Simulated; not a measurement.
Runs of the program on Ag2S. The structure is cubic, space group Fm-3m (No. 225). The conventional cell has a = 6.248 Å, b = 6.248 Å, c = 6.248 Å, α = 90.00°, β = 90.00°, γ = 90.00°. Ag (site symmetry -43m) is surrounded by 4 S at 2.71 Å. Around S (site symmetry m-3m) lie 8 Ag at 2.71 Å. The cell is a database's computed one.

| level | cutoff (eV) | gap on the mesh (eV) | pressure (GPa) |
| --- | --- | --- | --- |
| revPBE | 420 | none | 1.8 |
| PBEsol | 420 | none | (b) |
| RPBE | 420 | none | 2.6 |
| BLYP | 420 | none | (a) |
| r2SCAN | 500 | none | -1.8 |

Alike in all rows: task band structure; potentials or basis built-in PAW; no spin polarisation; cell as given; k mesh 7 × 7 × 7; smearing fermi-dirac 0.05 eV.

Problem. Estimate the missing entries.

Solution. (a) 4.9; (b) -5.1.

Caveats: the PAW data sets come from PBE, with cores solved anew for the run's functional, which leaves a small shift of forces and pressure.

A k mesh can miss the band edges, and the runs leave out spin-orbit coupling on Ag.

A gap of «none» marks a metal or a gap under the smearing width.

Runs at the PBE level aren't shown here.

Wall times with 3 atoms in the input: RPBE band structure, 2.5 s; PBEsol band structure, 2.7 s; revPBE band structure, 3.2 s; BLYP band structure, 3.9 s; r2SCAN band structure, 5.8 s. They ran on 2 threads of Intel Xeon 6975P-C (Granite Rapids). Each time covers all that its run computed. The hosts were shared, and the program was a development build.
